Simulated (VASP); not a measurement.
# ZrH2 (Fm-3m) in VASP: a series of runs

The runs below take ZrH2 through relaxation of the atoms, single point, with HSE06+D4, PBE.

Program: VASP 6.6.1. These are calculated values, not measurements. Logs are shortened: lines on timing, memory, paths and dates and some standing lists are left out, and cuts for length are marked.

**1. The crystal as given**

The structure is cubic, space group Fm-3m (No. 225). The conventional cell has a = 4.818 Å, b = 4.818 Å, c = 4.818 Å, α = 90.00°, β = 90.00°, γ = 90.00°. Around Zr (site symmetry m-3m) lie 8 H at 2.09 Å. Around H (site symmetry -43m) lie 4 Zr at 2.09 Å.

The cell is a database's computed one.

**2. Relaxation of the atoms, HSE06+D4 (cell strained at random at fixed volume)**

Contents of POSCAR:

```
ZrH2
1.0
   -0.0063440000      2.3969550000      2.4076100000
    2.4217100000      0.0368170000      2.3644480000
    2.4746590000      2.4067420000     -0.0161310000
Zr H
1 2
Selective dynamics
Direct
    0.0000000000      0.0000000000      0.0000000000  F F F
    0.2500000000      0.2500000000      0.2500000000  T T T
    0.7500000000      0.7500000000      0.7500000000  T T T
```

Contents of INCAR.step1:

```
ALGO = Normal
EDIFF = 1E-5
ENCUT = 520
GGA = PE
ISMEAR = -1
LASPH = T
LCHARG = F
LREAL = F
LWAVE = T
NELM = 100
PREC = Accurate
SIGMA = 0.1
```

Contents of INCAR.step2:

```
ALGO = Normal
EDIFF = 1E-6
EDIFFG = -0.02
ENCUT = 520
GGA = PE
HFSCREEN = 0.2
IBRION = 2
ISIF = 2
ISMEAR = -1
ISTART = 1
IVDW = 13
LASPH = T
LCHARG = F
LHFCALC = T
LREAL = F
LWAVE = F
NELM = 100
NSW = 40
PREC = Accurate
PRECFOCK = Fast
SIGMA = 0.1
```

Contents of KPOINTS:

```
k-points
0
Gamma
  5 5 5
```

Potentials or basis: VASP PAW PBE potentials, release 64 (Zr_sv, H).

Launch:

```bash
cat potpaw_PBE.64/Zr_sv/POTCAR potpaw_PBE.64/H/POTCAR > POTCAR
cp INCAR.step1 INCAR
mpirun -np 1 vasp_std > vasp.out
cp INCAR.step2 INCAR
mpirun -np 1 vasp_std > vasp.out
```

OUTCAR:

```text
EDIFF = 1E-6
   EDIFFG = -0.02
   ENCUT = 520
   GGA = PE
   HFSCREEN = 0.2
   IBRION = 2
   ISIF = 2
   ISMEAR = -1
   ISTART = 1
   IVDW = 13
   LASPH = T
   LHFCALC = T
   LREAL = F
   NELM = 100
   NSW = 40
   PREC = Accurate
   PRECFOCK = Fast

 ion  position               nearest neighbor table
   1  0.000  0.000  0.000-   3 2.05   2 2.05   3 2.09   2 2.09   3 2.10   2 2.10   3 2.11   2 2.11

   2  0.250  0.250  0.250-   1 2.05   1 2.09   1 2.10   1 2.11
   3  0.750  0.750  0.750-   1 2.05   1 2.09   1 2.10   1 2.11

  LATTYP: Found a triclinic cell.
 ALAT       =     5.7939367312
 B/A-ratio  =     0.5798370747
 C/A-ratio  =     0.5863638019
 COS(alpha) =     0.0044892387
 COS(beta)  =     0.2955077645
 COS(gamma) =     0.8579406556

  Lattice vectors:

 A1 = (  -2.3687610000,   2.3331080000,  -4.7450270000)
 A2 = (   0.0529490000,   2.3699250000,  -2.3805790000)
 A3 = (   0.0063440000,  -2.3969550000,  -2.4076100000)

Analysis of symmetry for initial positions (statically):
=====================================================================
 Subroutine PRICEL returns:
 Original cell was already a primitive cell.

 Routine SETGRP: Setting up the symmetry group for a
 triclinic supercell.

 Subroutine GETGRP returns: Found  2 space group operations
 (whereof  2 operations were pure point group operations)
 out of a pool of  2 trial point group operations.

The static configuration has the point symmetry S_2 .

Analysis of symmetry for dynamics (positions and initial velocities):
=====================================================================
 Subroutine PRICEL returns:
 Original cell was already a primitive cell.

 Routine SETGRP: Setting up the symmetry group for a
 triclinic supercell.

 Subroutine GETGRP returns: Found  2 space group operations
 (whereof  2 operations were pure point group operations)
 out of a pool of  2 trial point group operations.

The dynamic configuration has the point symmetry S_2 .

Analysis of constrained symmetry for selective dynamics:
=====================================================================
 Subroutine PRICEL returns:
 Original cell was already a primitive cell.

 Routine SETGRP: Setting up the symmetry group for a
 triclinic supercell.

 Subroutine GETGRP returns: Found  2 space group operations
 (whereof  2 operations were pure point group operations)
 out of a pool of  2 trial point group operations.

The constrained configuration has the point symmetry S_2 .

 Subroutine INISYM returns: Found  2 space group operations
 (whereof  2 operations are pure point group operations),
 and found     1 'primitive' translations

----------------------------------------------------------------------------------------

                                     Primitive cell

  volume of cell :      27.9680

  direct lattice vectors                    reciprocal lattice vectors
    -0.006344000  2.396955000  2.407610000    -0.203489753  0.210607052  0.205138472
     2.421710000  0.036817000  2.364448000     0.208565230 -0.213025680  0.212632488
     2.474659000  2.406742000 -0.016131000     0.199471748  0.209007588 -0.207557011

  length of vectors
     3.397354770  3.384767224  3.452043515     0.357554474  0.366185705  0.355742973

  position of ions in fractional coordinates (direct lattice)
     0.000000000  0.000000000  0.000000000
     0.250000000  0.250000000  0.250000000
     0.750000000  0.750000000  0.750000000

  ion indices of the primitive-cell ions
   primitive index   ion index
                 1           1
                 2           2
                 3           3

----------------------------------------------------------------------------------------

 KPOINTS: k-points

Automatic generation of k-mesh.
 Grid dimensions read from file:
 generate k-points for:    5    5    5

 Generating k-lattice:

  Cartesian coordinates                     Fractional coordinates (reciprocal lattice)
    -0.040697951  0.042121410  0.041027694     0.200000000 -0.000000000 -0.000000000
     0.041713046 -0.042605136  0.042526498     0.000000000  0.200000000 -0.000000000
     0.039894350  0.041801518 -0.041511402     0.000000000  0.000000000  0.200000000

  Length of vectors
     0.071510895  0.073237141  0.071148595

  Shift w.r.t. Gamma in fractional coordinates (k-lattice)
     0.000000000  0.000000000  0.000000000

 Subroutine IBZKPT returns following result:
 ===========================================

 Found     63 irreducible k-points:

 Following reciprocal coordinates:
            Coordinates               Weight
  0.000000  0.000000  0.000000      1.000000
  0.200000  0.000000  0.000000      2.000000
  0.400000 -0.000000 -0.000000      2.000000
  0.000000  0.200000 -0.000000      2.000000
  0.200000  0.200000  0.000000      2.000000
  0.400000  0.200000 -0.000000      2.000000
[... 16 lines left out ...]
 -0.200000  0.200000  0.200000      2.000000
 -0.000000  0.400000  0.200000      2.000000
 [... further k-points ...]
   k-points           NKPTS =     63   k-points in BZ     NKDIM =    125   number of bands    NBANDS=     11
   number of dos      NEDOS =    301   number of ions     NIONS =      3
   total plane-waves  NPLWV =  21952
   dimension x,y,z NGX =    28 NGY =   28 NGZ =   28
   dimension x,y,z NGXF=    56 NGYF=   56 NGZF=   56
   ions per type =               1   2
   NGX,Y,Z   is equivalent  to a cutoff of  13.70, 13.75, 13.48 a.u.
   NGXF,Y,Z  is equivalent  to a cutoff of  27.40, 27.50, 26.97 a.u.
 SYSTEM =  unknown system
   PREC   = accura    normal or accurate (medium, high low for compatibility)
   ISTART =      1    job   : 0-new  1-cont  2-samecut
   ICHARG =      0    charge: 1-file 2-atom 10-const
   ISPIN  =      1    spin polarized calculation?
   LNONCOLLINEAR =      F non collinear calculations
   LSORBIT =      F    spin-orbit coupling
   LASPH  =      T    aspherical Exc in radial PAW
   ENCUT  =  520.0 eV  38.22 Ry    6.18 a.u.   6.32  6.29  6.42*2*pi/ulx,y,z
   NELM   =    100;   NELMIN=  2; NELMDL=  0     # of ELM steps
   EDIFF  = 0.1E-05   stopping-criterion for ELM
   LREAL  =      F    real-space projection
   EDIFFG = -.2E-01   stopping-criterion for IOM
   NSW    =     40    number of steps for IOM
   IBRION =      2    ionic relax: 0-MD 1-quasi-New 2-CG
   NFREE  =      1    steps in history (QN), initial steepest desc. (CG)
   ISIF   =      2    stress and relaxation
   ISYM   =      3    0-nonsym 1-usesym 2-fastsym
   POTIM  = 0.5000    time-step for ionic-motion
   TEBEG  =    0.0;   TEEND  =   0.0 temperature during run
   PSTRESS=    0.0 pullay stress
   NELECT =      14.0000    total number of electrons
   NUPDOWN=      -1.0000    fix difference up-down
   EMIN   =  10.00;   EMAX   =-10.00  energy-range for DOS
   EFERMI =   0.00;   METHOD = LEGACY
   ISMEAR =    -1;   SIGMA  =   0.10  broadening in eV -4-tet -1-fermi 0-gaus
   EFERMI_NEDOS =   21; number of points for ismear=-14 and -15
   IALGO  =     38    algorithm
   IMIX   =      1    mixing-type and parameters
     AMIX     =   0.40;   BMIX     =  1.00
     AMIX_MAG =   1.60;   BMIX_MAG =  1.00
  volume/ion in A,a.u.               =       9.32        62.91
  Fermi-wavevector in a.u.,A,eV,Ry     =   1.299861  2.456381 22.988919  1.689638
  Thomas-Fermi vector in A             =   2.431097
   LORBIT       =      0    0 simple, 1 ext, 2 COOP (PROOUT), +10 PAW based schemes
   GGA     = PE    functional components
   LHFCALC =     T    Hartree Fock is set to
   PRECFOCK=fast      Normal, Fast or Accurate (Low or Medium for compatibility)
   ENCUT4O =  -1.0   cutoff for four orbital integrals eV
   NKREDX  =     1    reduce k-point grid by
   NKREDY  =     1    reduce k-point grid by
   NKREDZ  =     1    reduce k-point grid by
   AEXX    =    0.2500 exact exchange contribution
   HFSCREEN=    0.2000 screening length (either q_TF or 0.3 A-1)
   HFSCREENC=   0.2000 screening length for correlation (either q_TF or 0.3 A-1)
   ENCUTFOCK=  -1.0 apply spherical cutoff to Coloumb kernel
   IVDW    =    13    specifies the selected vdW correction
   LEPSILON=     F    determine dielectric tensor
   LRPA    =     F    only Hartree local field effects (RPA)
 conjugate gradient relaxation of ions
 non-spin polarized calculation
  energy-cutoff  :      520.00
  volume of cell :       27.97
 maximum number of plane-waves:       765
 NGX is ok and might be reduce to    28
  NGX = 14; NGY = 14; NGZ = 14

--------------------------------------- Ionic step        1  -------------------------------------------

 number of electron      14.0000001 magnetization

 Free energy of the ion-electron system (eV)
  ---------------------------------------------------
  ext. energy  EPLUGINS =         0.00000000
  ---------------------------------------------------
  free energy    TOTEN  =       -19.58795723 eV

  energy without entropy =      -19.56569794  energy(sigma->0) =      -19.57682758

------------------------ aborting loop because EDIFF is reached ----------------------------------------

  DFT-D4 for vdW energy calculation

  Edisp (eV):   -0.42344

  FORCE on cell =-STRESS in cart. coord.  units (eV):
  Direction    XX          YY          ZZ          XY          YZ          ZX
  --------------------------------------------------------------------------------------
  -------------------------------------------------------------------------------------
  Total      -0.88000    -1.10737    -1.13143    -0.05543     0.03137     0.09091
  in kB     -50.41179   -63.43662   -64.81513    -3.17519     1.79687     5.20812
  external pressure =      -59.55 kB  Pullay stress =        0.00 kB
[... 104 lines left out ...]
  energy  without entropy=      -19.9921322551  energy(sigma->0) =      -20.00319464

--------------------------------------- Ionic step        4  -------------------------------------------

 number of electron      14.0000000 magnetization

 Free energy of the ion-electron system (eV)
  ---------------------------------------------------
  ext. energy  EPLUGINS =         0.00000000
  ---------------------------------------------------
  free energy    TOTEN  =       -19.59111921 eV

  energy without entropy =      -19.56898287  energy(sigma->0) =      -19.58005104

 E-fermi :   8.7290     XC(G=0):  -9.1638

 val. band max:        8.6797443866   @ k =   0.0000  -0.0000   0.2000
 cond. band min:       8.7326430703   @ k =   0.0000   0.0000   0.0000
 fundamental gap:      0.0528986837
 Fermi energy:         8.7290488932

 k-point     1 :       0.0000    0.0000    0.0000
  band No.  band energies     occupation
      1     -44.6050      2.00000
      2     -20.9655      2.00000
      3     -20.9421      2.00000
      4     -20.9155      2.00000
      5      -2.6568      2.00000
      6       6.5658      2.00000
      7       8.0076      1.99853
      8       8.3280      1.96441
      9       8.7326      0.98203
     10      11.0130      0.00000
     11      11.4389      0.00000
[... 309 lines left out ...]
 k-point    24 :      -0.0000    0.4000    0.2000
  band No.  band energies     occupation
      1     -44.5190      2.00000
      2     -21.5175      2.00000
      3     -21.1208      2.00000
      4     -21.0770      2.00000
      5       0.2665      2.00000
      6       2.2409      2.00000
      7       7.0063      2.00000
      8       9.7377      0.00008
      9      11.1949      0.00000
     10      12.6496      0.00000
     11      15.7111      0.00000

 [... further k-points ...]

------------------------ aborting loop because EDIFF is reached ----------------------------------------

  DFT-D4 for vdW energy calculation

  Edisp (eV):   -0.42326

  FORCE on cell =-STRESS in cart. coord.  units (eV):
  Direction    XX          YY          ZZ          XY          YZ          ZX
  --------------------------------------------------------------------------------------
  -------------------------------------------------------------------------------------
  Total      -0.91846    -1.11603    -1.14379     0.05712     0.15520    -0.03180
  in kB     -52.61501   -63.93300   -65.52304     3.27192     8.89083    -1.82143
  external pressure =      -60.69 kB  Pullay stress =        0.00 kB
[... 18 lines left out ...]
  FREE ENERGIE OF THE ION-ELECTRON SYSTEM (eV)
  ---------------------------------------------------
  free  energy   TOTEN  =       -20.0143826005 eV

  energy  without entropy=      -19.9922462631  energy(sigma->0) =      -20.00331443

 reached required accuracy - stopping structural energy minimisation
```

It took 28 min on 1 thread of AMD EPYC 9R45 (Zen 5), shared host; peak memory 0.25 GiB.

Results:

```
Free energy                : -20.0144 eV
Energy gained by relaxing  : 1.0 meV/atom
Ionic steps                : 4
Pressure after relaxing    : -6.1 GPa
Band gap on the k mesh     : none (metal or under the smearing width)
Dispersion energy per atom : -0.141 eV
```

Step by step:
| step | energy change (eV) | largest force (eV/Å) | pressure (GPa) |
| --- | --- | --- | --- |
| 1 | 0.0000 | 0.1377 | -5.96 |
| 2 | -0.0015 | 0.0958 | -6.00 |
| 3 | -0.0029 | 0.0273 | -6.08 |
| 4 | -0.0030 | 0.0057 | -6.07 |

Final structure:
```
Zr H
1.0
    -0.00634    2.39696    2.40761
     2.42171    0.03682    2.36445
     2.47466    2.40674   -0.01613
Zr H
1 2
Direct
  0.00000 0.00000 0.00000
  0.25269 0.24199 0.25372
  0.74731 0.75801 0.74628
```

Caveat: the k mesh is coarse (spacing up to 0.46 Å⁻¹), so the values aren't converged, least of all with exact exchange; the PAW data sets were made with another functional, which shifts forces and pressure a little; pairwise dispersion overbinds metals, which lowers pressure and volume.

**3. Single point, PBE**

Contents of INCAR:

```
SYSTEM = ZrH2
ALGO     = Fast           ! electronic algorithm
EDIFF    = 1E-6           ! SCF threshold, eV
ENCUT    = 400            ! plane-wave cutoff, eV
GGA      = PE             ! functional
ISIF     = 2              ! what is computed and relaxed
ISMEAR   = 0              ! smearing method
LASPH    = .TRUE.         ! aspherical terms in the spheres
LCHARG   = .FALSE.        ! write CHGCAR
LREAL    = .FALSE.        ! projectors in reciprocal space
LWAVE    = .FALSE.        ! write WAVECAR
NELM     = 80             ! most SCF steps
PREC     = Accurate       ! precision mode
SIGMA    = 0.02           ! smearing width, eV
```

Contents of KPOINTS:

```
k-points
0
G
  5 5 5
  0 0 0
```

Contents of POSCAR:

```
ZrH2
1.0
    0.0000000000      2.4092250000      2.4092250000
    2.4092250000      0.0000000000      2.4092250000
    2.4092250000      2.4092250000      0.0000000000
Zr H
1 2
Direct
    0.0000000000      0.0000000000      0.0000000000
    0.2500000000      0.2500000000      0.2500000000
    0.7500000000      0.7500000000      0.7500000000
```

Potentials or basis: VASP PAW PBE potentials, release 64 (Zr_sv_GW, H_GW).

Launch:

```bash
cat potpaw_PBE.64/Zr_sv_GW/POTCAR potpaw_PBE.64/H_GW/POTCAR > POTCAR
mpirun -np 1 vasp_std > vasp.out
```

Wall time 21 s (1 thread of Intel Xeon Platinum 8175M at 2.50GHz (Skylake/Cascade Lake), shared host); peak memory 0.14 GiB.

Results (log left out):

```yaml
Free_energy: -18.7249 eV
Pressure: -2.1 GPa
Band_gap_on_the_k_mesh: none (metal or under the smearing width)
```

Levels at points of the mesh, in eV from the Fermi level:
| k point | band 3 | band 4 | band 5 | band 6 | band 7 | band 8 | band 9 | band 10 | band 11 |
| --- | --- | --- | --- | --- | --- | --- | --- | --- | --- |
| (0.00, 0.00, 0.00) | -27.10 | -27.10 | -9.66 | -1.46 | -0.35 | -0.35 | -0.35 | 2.19 | 2.19 |

Caveat: the k mesh is coarse (spacing up to 0.45 Å⁻¹), so the values aren't converged.
